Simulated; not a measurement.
A plane-wave DFT run (scalar-relativistic PAW potentials unless the input names others): input and command.

```yaml
crystal:
  lattice:
    - [-3.142, -3.142, 3.142]
    - [-3.142, 3.142, -3.142]
    - [3.142, -3.142, -3.142]
  atoms:
    - { symbol: Mo, position: [0.5318268619, 0.5318268619, 0.5] }
    - { symbol: Mo, position: [0.0, 0.5, 0.5] }
    - { symbol: Mo, position: [0.5, 0.0, 0.5] }
    - { symbol: Mo, position: [0.0, 0.0, 0.5] }
    - { symbol: Mo, position: [0.5, 0.5, 0.0] }
    - { symbol: Mo, position: [0.0, 0.5, 0.0] }
    - { symbol: Mo, position: [0.5, 0.0, 0.0] }
    - { symbol: Mo, position: [0.0, 0.0, 0.0] }
basis:
  ecutwfc: 420
kpoints:
  mp_grid: { grid: [12, 12, 12] }
hamiltonian:
  xc: pbesol
scf:
  occupations: { method: fixed }
  max_iter: 100
output:
  forces: true
  eigenvalues: true
  stress: true
```

```bash
dft run input.yaml --threads 2 --pin off --max-ram 5120MiB --backend cpu --events-out ev --progress --plain --runs-dir out
```

Abridged log:
```
Basis set: ecut = 420 eV, 2491 PW (Γ), exchange–correlation on 80×80×80 points (8 copies of the dense FFT grid, shifted against one another)
Bands: 68, of which v1, the nominal top of the filled ones, is band 56 counted from 1 (55 counted from 0)
Symmetry: 8 space group operations
k-points: 163 of 1728 (time reversal used)
SCF iter   1: F=—  HF=-39178.902238 eV  |F-HF|=—  |Δ(HF+E_count)|=         —  Δρ=9.87e-3  dr2=9.73e-2  ethr=1.77e-3  ⟨swp⟩=3.5  Hψ=32592  notcnv=0  defer=1023
SCF iter   2: F=—  HF=-39178.877789 eV  |F-HF|=—  |Δ(HF+E_count)|=   2.44e-2  Δρ=5.37e-3  dr2=2.68e-2  ethr=8.68e-5  ⟨swp⟩=2.6  Hψ=17049  notcnv=0  defer=1626
SCF iter   3: F=—  HF=-39178.868446 eV  |F-HF|=—  |Δ(HF+E_count)|=   9.34e-3  Δρ=1.35e-3  dr2=4.36e-3  ethr=2.39e-5  ⟨swp⟩=2.0  Hψ=14475  notcnv=0  defer=1625
SCF iter   4: F=—  HF=-39178.868134 eV  |F-HF|=—  |Δ(HF+E_count)|=   3.12e-4  Δρ=7.57e-4  dr2=1.24e-3  ethr=3.89e-6  ⟨swp⟩=2.0  Hψ=14276  notcnv=0  defer=1628
SCF iter   5: F=—  HF=-39178.868059 eV  |F-HF|=—  |Δ(HF+E_count)|=   7.58e-5  Δρ=3.97e-4  dr2=4.08e-4  ethr=1.11e-6  ⟨swp⟩=2.0  Hψ=12939  notcnv=0  defer=793
SCF iter   6: F=—  HF=-39178.868019 eV  |F-HF|=—  |Δ(HF+E_count)|=   3.95e-5  Δρ=1.01e-4  dr2=1.44e-5  ethr=3.64e-7  ⟨swp⟩=2.0  Hψ=12620  notcnv=0  defer=792
SCF iter   7: F=—  HF=-39178.868014 eV  |F-HF|=—  |Δ(HF+E_count)|=   4.78e-6  Δρ=1.80e-5  dr2=4.09e-7  ethr=1.29e-8  ⟨swp⟩=1.9  Hψ=12074  notcnv=0  defer=792
SCF iter   8: F=-39178.868014 eV  HF=-39178.868014 eV  |F-HF|=4.28e-9  |Δ(HF+E_count)|=   1.32e-8  Δρ=2.31e-6  dr2=6.31e-9  ethr=8.93e-11  ⟨swp⟩=9.1  Hψ=43612  notcnv=0
SCF 1 converged in 8 iterations: F = -39178.868014 eV  dr2 = 6.31e-9
SCF converged after 8 iterations
Free energy (F): -39178.868014 eV
Harris-Foulkes:  -39178.868014 eV  (|F-HF|=4.28e-9)
Internal energy: -39178.868014 eV  (E = F + TS)
E sigma→0 (E₀):  -39178.868014 eV
Fermi energy:    22.773261 eV
--- Forces (eV/Å), atoms counted from 1 ---
  atom   1  Mo     2.61393476     0.00000000     0.00000000
  atom   2  Mo    -0.15051356    -0.30999611     0.30999611
  atom   3  Mo    -0.15051356     0.30999611    -0.30999611
  atom   4  Mo    -1.34943790     0.00000000     0.00000000
  atom   5  Mo    -0.15051356     0.30999611     0.30999611
  atom   6  Mo    -0.33122778     0.00000000     0.00000000
  atom   7  Mo    -0.33122778     0.00000000     0.00000000
  atom   8  Mo    -0.15051356    -0.30999611    -0.30999611
--- Stress (GPa, compression-positive) ---
        1.629300       0.000000       0.000000
        0.000000       0.287327       0.000000
        0.000000       0.000000       0.287327
  P = ⅓ Tr σ = 0.7347 GPa (7.347 kbar)
```

Find the fault.

The fault is fixed occupations on a metal: they fill the same number of bands at every k-point, while the true filling differs from point to point (scf.occupations: {"method": "gaussian", "width": 0.15} → {"method": "fixed"}, the first being the value of the sound run). Setting it back cures it. The run converged all the same, with an energy at zero smearing 77.90 meV/atom above the reference's, pressure 0.73 GPa, largest force 2.614 eV/Å, no gap on the mesh, so convergence alone doesn't show that an input is right. A reference run from the same start on usual settings converged with pressure -2.13 GPa, largest force 2.559 eV/Å, no gap on the mesh.

Time: 18 s on 2 threads of AMD EPYC 9R45 96-Core Processor (Zen 5), with other jobs on the host, peak memory 1.1 GiB.